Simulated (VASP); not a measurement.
A run of VASP 6.6.1 is set up as follows.

Contents of INCAR:

```
SYSTEM = WS2
PREC = Accurate
ENCUT = 600
EDIFF = 1E-7
ISMEAR = 0
SIGMA = 0.03
LREAL = .False.
LASPH = .True.
NELM = 80
ALGO = Normal
ISIF = 3
LWAVE = .False.
LCHARG = .False.
GGA = PS
IBRION = 2
NSW = 90
EDIFFG = -0.005
LATTICE_CONSTRAINTS = .TRUE. .TRUE. .FALSE.
KPAR = 2
```

Contents of KPOINTS:

```
regular mesh
0
Gamma
  12 12 1
  0 0 0
```

POSCAR

```
WS2                                     
1.0
    3.1467190118      0.0000000000      0.0000000000
   -1.5733595059      2.7251385989      0.0000000000
    0.0000000000      0.0000000000     21.1250000000
  S               W             
     2     1
Direct
     0.3333333300000021    0.6666666699999979    0.4257887409931596
     0.3333333300000021    0.6666666699999979    0.5742112590068402
     0.6666666699999979    0.3333333300000021    0.5000000000000000
```

Potentials or basis: VASP PAW PBE potentials, release 64 (S, W_sv).

The run is started by

```sh
$ cat potpaw_PBE.64/S/POTCAR potpaw_PBE.64/W_sv/POTCAR > POTCAR
$ mpirun -np 2 vasp_std > vasp.out
```

Question: What does it give for the band gap on the k mesh?

Answer: 1.94 eV, direct.

Final structure:
```
S W
1.0
     3.14672    0.00000    0.00000
    -1.57336    2.72514    0.00000
     0.00000    0.00000   21.12500
S W
2 1
Cartesian
  0.0000 1.8168 8.9948
  0.0000 1.8168 12.1302
  1.5734 0.9084 10.5625
```

Caveat: the relaxation stopped at its first step, so nothing moved; spin-orbit coupling is left out, which moves the levels of the heavy elements. A hybrid or GW would open this gap; PBEsol tends to underestimate it.

Cost: the PBEsol cell relaxation behind this (3 atoms in its input) took 49 s (wall time) on 2 MPI ranks of Intel Xeon 6975P-C (Granite Rapids). The host was shared, so the time is rough.
